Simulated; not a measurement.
**PbO2: equation of state with LDA**

Crystal: PbO2.

```xyz
3
Lattice="0.0000 2.7020 2.7020 2.7020 0.0000 2.7020 2.7020 2.7020 0.0000" Properties=species:S:1:pos:R:3 pbc="T T T"
Pb    0.0000    0.0000    0.0000
O     4.0530    4.0530    4.0530
O     1.3510    1.3510    1.3510
```

The cell comes from a database or a generator and needn't be the stable form of this composition.

- Program: an electronic-structure code
- Task: equation of state
- Functional: LDA
- Potentials or basis: built-in PAW
- Cutoff: 420 eV
- Density cutoff: 1680 eV
- k mesh: 9 × 9 × 9
- Occupations: fermi-dirac, width 0.05 eV
- Spin: no spin polarisation

```yaml
Equilibrium_volume: "12.26 Å³/atom (rough: see the caveat)"
Bulk_modulus: 172 GPa (rough)
```

Energy against volume, from the lowest point:
| volume (Å³/atom) | energy (meV/atom) |
| --- | --- |
| 12.362 | 0.00 |
| 12.625 | 4.92 |
| 12.888 | 14.95 |
| 13.151 | 29.39 |
| 13.414 | 47.76 |
| 13.677 | 69.45 |
| 13.940 | 94.23 |

All runs of the series together: 8.5 s on 2 threads of Arm Neoverse V1 (shared host).

Caveat: the minimum lies near or beyond the end of the volumes run. Spin-orbit coupling is left out, which matters for the levels of Pb.
